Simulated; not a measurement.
Al on a Hf site in HfSiO4

Computed with a plane-wave PAW code (scalar-relativistic, PAW set soft_2): PBE, collinear spin where a state has unpaired electrons to hold, 420 eV cutoff, k-mesh 2×2×2.

The relaxed host crystal (Kohn–Sham gap 5.31 eV over the whole zone):

```xyz
12
Lattice="-3.3225 3.3225 3.0075 3.3225 -3.3225 3.0075 3.3225 3.3225 -3.0075" Properties=species:S:1:pos:R:3 pbc="T T T"
Hf    0.0000    0.0000    0.0000
Hf    0.0000    3.3225    1.5037
Si    3.3225    0.0000    1.5037
Si    0.0000    0.0000    3.0075
O     3.3225    2.0984   -1.0891
O     4.5465    0.0000    0.4147
O     2.0984    0.0000    0.4147
O     0.0000    1.2241    1.9184
O     2.0984    3.3225    1.0891
O     3.3225    1.2241    2.5928
O     3.3225   -1.2241    2.5928
O     1.2241    0.0000    4.0965
```

Supercell of 36 atoms, rows of the matrix [[0,-1,-1],[-1,0,-1],[2,2,1]] times the cell vectors; Al on a Hf site at (0.000, 0.000, 0.000) in fractions of the cell above. Atoms are relaxed at the host's cell; charged cells sit in a uniform background. The cell loses 1 of its 6 Hf, so this is a heavily doped crystal.

Distances from the Al atom (Å), by shell of the perfect crystal:

| shell | perfect crystal | charge 0 | charge -1 |
| --- | --- | --- | --- |
| 4 O | 2.14 | 2.10 | 2.11 |
| 4 O | 2.28 | 2.28 | 2.28 |
| 2 Si | 3.01 | 2.97 | 2.97 |

```tsv
charge	moment of the cell (μB)	moment on Al (μB)	gap of the cell on the mesh (eV)	carriers
0	0.24	0.00	0.00	in a band of the host or near its edge
-1	0.00	0.00	4.95	none in the bands
```

On this mesh the host's own supercell has a gap of 5.32 eV.

At charge 0 a carrier lies in a band of the host or at its edge (levels aligned by the semicore states), so it isn't shown to be bound to the defect (semilocal functionals spread carriers too far and can miss a bound one), and no level is taken from that state.

No formation energy is given, since the neutral cell holds a carrier in a band.

Caveats: semilocal functionals make gaps too small, which shifts levels too; small supercell, so energies and levels can be off by tenths of an eV; the atoms kept the symmetry of the start, so a distorted state could lie lower.

Cost: 7 of the runs behind this took 3.5 to 98 s of wall time each (median 14 s), on 8 threads of Arm Neoverse V1. For example: PBE single point (36 atoms), 3.5 s; PBE cell relaxation (2 runs, 12 atoms), 6.5 to 14 s each; PBE relaxation (2 runs, 36 atoms), 17 to 47 s each; PBE phonon run, 98 s. Launch command: `dft run input.yaml --threads 8 --pin off --max-ram 16384MiB --backend cpu --events-out ev --progress --plain --runs-dir out`. This isn't a like-for-like benchmark. The machines were shared, and the program was a development build.
